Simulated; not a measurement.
## HfRu (CsCl-type structure)

**What was measured.** A cell as deposited of cubic HfRu (space group Pm-3m), temperature not stated, from the Crystallography Open Database (1972), has a = 3.233 Å and 16.90 Å³/atom.

Computed with an electronic-structure code (plane waves, PAW, 420 eV cutoff): PBE, scalar-relativistic, no spin polarisation, 10×10×10 k-mesh, Gaussian smearing of 0.05 eV. The datasets are the program's generated set soft_2.

```yaml
crystal:
  lattice:
    - [3.24674, 0.00000, 0.00000]
    - [0.00000, 3.24674, 0.00000]
    - [0.00000, 0.00000, 3.24674]
  atoms:
    - { symbol: Hf, position: [0.00000, 0.00000, 0.00000] }
    - { symbol: Ru, position: [0.50000, 0.50000, 0.50000] }
```

The start was a prototype's sites filled with these elements; the Crystallography Open Database holds the compound in this structure.

The cell above was scaled in volume, its shape and atoms being fixed by the lattice's symmetry. Energies are counted from the cell above.

Cell and atoms are those of this level's equilibrium.

| V (Å³/atom) | ΔE (meV/atom) | P (GPa) |
| --- | --- | --- |
| 16.17 | 34.6 | 12.4 |
| 16.43 | 17.8 | 8.7 |
| 16.77 | 4.3 | 4.1 |
| 17.11 | 0.0 | 0.0 |
| 17.45 | 4.0 | -3.7 |
| 17.80 | 15.6 | -7.1 |
| 18.31 | 45.5 | -11.5 |
| 18.82 | ? | ? |

**Question.** Fill in the withheld row.

**Answer.** ΔE (meV/atom): 88.3, P (GPa): -15.2.

**Question.** What do the points give for the equilibrium volume, the bulk modulus and its pressure derivative (third-order Birch–Murnaghan)?

**Answer.** V0 = 17.11 Å³/atom, B0 = 195 GPa, B0′ = 4.2.

B0·V0 = 194.8 GPa × 17.11 Å³ = 20.81 eV/atom sets the scale: near the minimum ΔE ≈ ½ B0 V0 x², with x = V/V0 − 1, and a pressure of 1.9 GPa squeezes the volume by about 1 %. At the ends of the curve: x = −5.5 % predicts 31.4 meV/atom and the run gives 34.6; x = +10.0 % predicts 104.2 meV/atom and the run gives 88.3. The curve is steeper than the parabola on the compressed side and flatter on the expanded side: the bulk modulus rises with pressure.

**Comparison.** The computed cell (3.247 Å, 17.11 Å³/atom) differs from the database's by +1.3 % in volume, about +0.4 % in length. PBE usually overestimates volumes by a few per cent.

Spin–orbit coupling, which matters for such heavy elements, is left out. The run is a metal.

Time and hardware: 8 of the runs behind this (PBE single point; inputs of 2 atoms) needed 1.9 to 12 s of wall time each (median 2.2 s), on 2 threads of Arm Neoverse V1. Launch command: `dft run input.yaml --threads 2 --pin off --max-ram 2662MiB --backend cpu --events-out ev --progress --plain --runs-dir out`. The hosts were shared, so the times are rough. The program was a development build.
